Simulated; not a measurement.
Relax this structure to zero stress and force, keeping its symmetry:

```
Zr O
1.0
     5.26000    0.00000    0.00000
     0.00000    5.06800    0.00000
     0.00000    0.00000    5.07700
Zr O
4 8
Cartesian
  5.1022 3.7148 3.8077
  0.1578 1.3532 1.2692
  2.4722 1.3532 3.8077
  2.7878 3.7148 1.2692
  3.3611 4.7234 4.5388
  1.8989 0.3446 2.0003
  0.7311 0.3446 4.5388
  4.5289 4.7234 2.0003
  4.0555 2.3465 0.0000
  1.2045 2.7215 2.5385
  1.4255 2.7215 0.0000
  3.8345 2.3465 2.5385
```

The calculation used DFT r2SCAN, scalar-relativistic, plane waves, PAW.

Plane waves to 500 eV, a k mesh through Γ of 4×6×6 on the computed 12-atom cell and Gaussian smearing (0.02 eV); no spin polarisation.

Question: What does it relax to?

Answer: The volume goes up by 0.12 Å³/atom to 11.39 Å³/atom, and the energy falls by 2.1 meV/atom. Final structure:
```xyz
12
Lattice="5.2868 0.0000 0.0000 0.0000 5.0729 0.0000 0.0000 0.0000 5.0983" Properties=species:S:1:pos:R:3 pbc="T T T"
Zr    5.1252    3.7212    3.8297
Zr    0.1615    1.3517    1.2806
Zr    2.4818    1.3517    3.8297
Zr    2.8049    3.7212    1.2806
O     3.3527    4.7294    4.5522
O     1.9340    0.3434    2.0030
O     0.7093    0.3434    4.5522
O     4.5774    4.7294    2.0030
O     4.0740    2.3521   -0.0003
O     1.2128    2.7207    2.5488
O     1.4306    2.7207   -0.0003
O     3.8561    2.3521    2.5488
```

This form isn't the usual stable structure of the compound.

Time and hardware: a run of the r2SCAN cell relaxation behind this (12 atoms in its input) took 5.2 min of wall time on 2 threads of Arm Neoverse V2, with a peak memory of 0.86 GiB. The command was `dft run input.yaml --threads 2 --pin off --max-ram 5120MiB --backend cpu --events-out ev --progress --plain --runs-dir out`. The host was shared, and the program was a development build.
